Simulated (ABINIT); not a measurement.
Crystal: BiO.

```
Bi O
1.0
     1.99990    1.15464    3.12233
    -1.99990    1.15464    3.12233
     0.00000   -2.30928    3.12233
Bi O
1 1
Direct
  0.00727 0.00727 0.00727
  0.26773 0.26773 0.26773
```

The cell comes from a database or a generator and needn't be the stable form of this composition.

- Program: ABINIT 10.8.3 (patched build)
- Task: relaxation of cell and atoms
- Functional: PBE
- Dispersion: D3(BJ)
- Potentials or basis: JTH PAW PBE v2.0
- Cutoff: 626 eV
- k mesh: 6 × 6 × 6
- Occupations: fermi-dirac, width 0.05 eV
- Spin: no spin polarisation

At the start: pressure -1.6 GPa; volume 21.63 Å³/atom.

Question: How do energy, volume and symmetry change on relaxing?

Answer: Over 3 steps the energy falls by 2.1 meV/atom and the volume is 21.19 Å³/atom (-2.0 %); space group R3m (No. 160, to 0.05 Å).

The path:
| step | energy change (eV) | largest force (eV/Å) | pressure (GPa) | volume (Å³) |
| --- | --- | --- | --- | --- |
| 1 | 0.0000 | 0.0470 | -1.58 | 43.26 |
| 2 | -0.0021 | 0.0432 | -1.23 | 43.06 |
| 3 | -0.0043 | 0.0262 | 0.06 | 42.38 |

Final structure:
```xyz
2
Lattice="1.9867 1.1470 3.0991 -1.9867 1.1470 3.0991 0.0000 -2.2941 3.0991" Properties=species:S:1:pos:R:3 pbc="T T T"
Bi    0.0000    0.0000    0.0710
O     0.0000    0.0000    2.4857
```

Caveat: the log and the count of SCF iterations are those of the last ABINIT call alone; an odd number of electrons without spin polarisation forces a metal; a magnetic or distorted state may lie lower; pairwise dispersion overbinds metals, which lowers pressure and volume.

Cost: the PBE+D3(BJ) cell relaxation behind this (2 atoms in its input) needed 90 s on one thread of Arm Neoverse V2. The host was shared, so the time is rough.
